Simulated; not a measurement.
The elements of this relaxed trial crystal are hidden behind letters.

```
lattice vectors (Å)
   3.8101    0.0000    0.0000
   0.0000    3.8101    0.0000
   0.0000    0.0000    3.8101
fractional positions
X 0.5000 0.5000 0.5000
Z 0.0000 0.5000 0.5000
Z 0.5000 0.0000 0.5000
Z 0.5000 0.5000 0.0000
Z 0.0000 0.0000 0.0000
```

Theory: DFT PBE, scalar-relativistic, plane waves, PAW. The final run on the 5-atom cell used 420 eV, a Γ-centred 10×10×10 mesh, 0.10 eV smearing and no spin polarisation.

| Property | Result |
| --- | --- |
| Space group | Pm-3m (No. 221) |
| Conventional cell | a = 3.810 Å |
| Volume per atom | 11.06 Å³ |
| Density | 4.46 g/cm³ |
| Energy over the elements | −1.61 eV/atom |
| Gap on the 10×10×10 mesh of the 5-atom cell | 0 eV (a metal) |

Energies are uncorrected and count from the elements' standard states at the same level.

Q: X is a p-block element of period 4 and Z is a p-block element of period 2. Which elements are they?

A: X = Ge, Z = F, so the formula is GeF4. Density times volume gives a mean mass of 4.46 × 11.06/1.6605 = 29.7 u per atom, and this set has 29.7 u. Among the elements that the hints allow, noble gases aside, only these give it. Ge has 6 F at 1.91 Å; F on a site of symmetry 4/mmm is surrounded by 2 Ge at 1.91 Å and 12 F at 2.69 Å; F on a site of symmetry m-3m is surrounded by 12 F at 2.69 Å (long against covalent radii, as for large ions).

The cell is a metal run without spin; a magnetic state may lie lower. Symmetry constrained the relaxation, so the result can be a saddle point. Another cell of GeF4 relaxed alike, in I-43m (a cell as deposited in COD), lies 0.73 eV/atom lower, so this cell isn't the stable form at this level.

Wall times with 5 atoms in the input, where recorded: PBE single point, 6.2 s; PBE cell relaxation (3 runs), 8 s to 3.8 min each. They ran on one thread of Arm Neoverse V2. Launch command: `dft run input.yaml --threads 1 --pin off --max-ram 2560MiB --backend cpu --events-out ev --progress --plain --runs-dir out`. Each time covers all that its run computed. The hosts were shared, so the times are rough. The program was a development build.
